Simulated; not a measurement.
Simulated. Plane-wave DFT: natural occupations of the f shells on orthogonalised atomic orbitals at the end of the run, rising, by spin; atoms or cell relaxed as the task says.

```
cell
1.0
     4.0493    0.0000    4.0027
     4.0493    0.0000   -4.0027
     2.0246    8.2029    0.0000
Gd Ni Si
3 4 8
Direct
  0.3220 0.5720 0.2119
  0.1780 0.9280 0.7881
  0.6780 0.4280 0.7881
  0.7027 0.9703 0.6454
  0.2145 0.4645 0.6419
  0.2843 0.0339 0.3484
  0.7822 0.5291 0.3576
  0.6460 0.8961 0.9191
  0.1395 0.3968 0.9181
  0.3489 0.1006 0.0803
  0.8505 0.6104 0.0804
  0.4954 0.7558 0.5040
  0.9971 0.2471 0.5054
  0.5054 0.2454 0.4934
  0.9999 0.7469 0.5078
```

Starting moments (μB): Gd number 1 7.65, Gd number 2 7.65, Gd number 3 7.65; others 0.

- cell charge: 0 e
- spin: collinear
- scf start: atoms
- lower state search: off
- functional: PBE
- wave cutoff: 420 eV
- k mesh: 4, 4, 3
- k shift: 0.5, 0.5, 0 mesh steps
- gaussian smearing: 0.05 eV
- task: relax atoms

**Question.** How are the f shells occupied at the end?

**Answer.** 

```tsv
shell atom	shell element	shell spin	shell occupation 1 (e)	shell occupation 2 (e)	shell occupation 3 (e)	shell occupation 4 (e)	shell occupation 5 (e)	shell occupation 6 (e)	shell occupation 7 (e)
1	Gd	up	1	1	1	1	1	1	1
1	Gd	down	0.01	0.01	0.02	0.02	0.02	0.02	0.03
2	Gd	up	1	1	1	1	1	1	1
2	Gd	down	0.01	0.01	0.02	0.02	0.02	0.02	0.02
3	Gd	up	1	1	1	1	1	1	1
3	Gd	down	0.01	0.01	0.02	0.02	0.02	0.02	0.02
```

Caveats: Gd without a U keeps its half-filled shell, but its 4f levels lie too near the Fermi level; occupations loosely converged; open f or d shells may hold a state above the lowest; the supercell is small.

Wall times: PBE single point (16 atoms), 9.7 s; PBE cell relaxation (8 atoms), 61 s; PBE relaxation (15 atoms), 73 s. They ran on 8 threads of Intel Xeon 6975P-C (Granite Rapids). Launch command: `dft run input.yaml --threads 8 --pin off --max-ram 14336MiB --backend cpu --events-out ev --progress --plain --runs-dir out`. The times give a sense of scale, and aren't a controlled comparison. The hosts were shared with other jobs. The program was a development build.
